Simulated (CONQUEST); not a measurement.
# ZrGeSe under changes of volume

One of the cells (18.699 Å³/atom); the others are scaled copies at fixed shape and fractional positions:

```
Zr Se Ge
1.0
     3.69000    0.00000    0.00000
     0.00000    3.69000    0.00000
     0.00000    0.00000    8.24000
Zr Se Ge
2 2 2
Cartesian
  0.0000 1.8450 2.2083
  1.8450 0.0000 6.0317
  0.0000 1.8450 5.0923
  1.8450 0.0000 3.1477
  1.8450 1.8450 0.0000
  0.0000 0.0000 0.0000
```

- Program: CONQUEST 1.3
- Functional: PBE
- Potentials or basis: PseudoDojo NC PBE, SZ, grid of 36 × 36 × 80 points
- k mesh: 7 × 7 × 4
- Occupations: fermi-dirac, width 0.05 eV
- Spin: no spin polarisation

| volume (Å³/atom) | energy over the lowest point (meV/atom) | pressure (GPa) | largest force (eV/Å) |
| --- | --- | --- | --- |
| 17.577 | ? | ? | ? |
| 17.951 | 103.67 | 17.2 | 0.485 |
| 18.325 | 68.17 | 13.3 | 0.475 |
| 18.699 | 41.44 | 9.9 | 0.476 |
| 19.073 | 21.89 | 7.1 | 0.450 |
| 19.447 | 7.82 | 4.8 | 0.425 |
| 19.821 | 0.00 | 2.2 | 0.407 |

**Question.** What does the run at 17.577 Å³/atom give?

**Answer.** Energy over the lowest point 148.25 meV/atom; pressure 21.2 GPa; largest force 0.485 eV/Å.

Worked out: A Birch-Murnaghan fit of order 3 (a polynomial in V^(-2/3)) to the other rows has its minimum at 20.35 Å³/atom, just outside them, with B0 = V·E''(V) = 85 GPa (rough, since the energies scatter) at fixed shape and positions, which overstates the stiffness. It gives 148.55 meV/atom at 17.577 Å³/atom, against the run's 148.25, and -dE/dV = 21.5 GPa, against 21.2.

Energies are extrapolated to zero smearing.

Caveats: the atomic basis is small; the basis of atomic orbitals isn't converged, which shifts pressures, moduli and gaps.

Run times: 7 timed runs behind this (PBE equation of state) took 37 to 47 s of wall time each (median 39 s), on one thread of Intel Xeon Platinum 8488C (Sapphire Rapids). Launch command: `OMP_NUM_THREADS=1 Conquest`. The hosts were shared with other jobs, which can slow a run.
